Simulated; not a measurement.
The system is NiO2.

```
Ni O
1.0
     1.40213    0.80952    6.97429
    -1.40213    0.80952    6.97429
     0.00000   -1.61904    6.97429
Ni O
1 2
Direct
  0.00000 0.00000 0.00000
  0.37879 0.37879 0.37879
  0.62121 0.62121 0.62121
```

The cell comes from a database or a generator and needn't be the stable form of this composition.

Base run:

- Program: an electronic-structure code
- Functional: BLYP
- Potentials or basis: built-in PAW
- Cutoff: 420 eV (not typed: the program's choice for these potentials)
- k mesh: 11 × 11 × 11
- Occupations: fermi-dirac, width 0.05 eV
- Spin: collinear spin, ferromagnetic start
- Starting moments: [1.0, 0.0, 0.0] μB

Its results: band gap on the k mesh 1.39 eV, indirect (least direct gap 1.65 eV); pressure 4.6 GPa; net moment 0.00 μB per cell; largest force 0.279 eV/Å.

Task: The run is repeated on the same cell with these changes: functional from BLYP to revPBE. What comes out?

Result: Band gap on the k mesh 1.34 eV, indirect (least direct gap 1.60 eV); pressure 3.1 GPa; net moment 0.00 μB per cell; largest force 0.208 eV/Å.

Caveats: the PAW data sets come from PBE, with cores solved anew for the run's functional, which leaves a small shift of forces and pressure; the starting moments weren't kept.

Wall-clock times with 3 atoms in the input: BLYP band structure, 34 s; revPBE band structure, 36 s. They ran on 2 threads of Intel Xeon at 2.5 GHz (Skylake/Cascade Lake). This isn't a like-for-like benchmark. The hosts were shared with other jobs. The program was a development build.
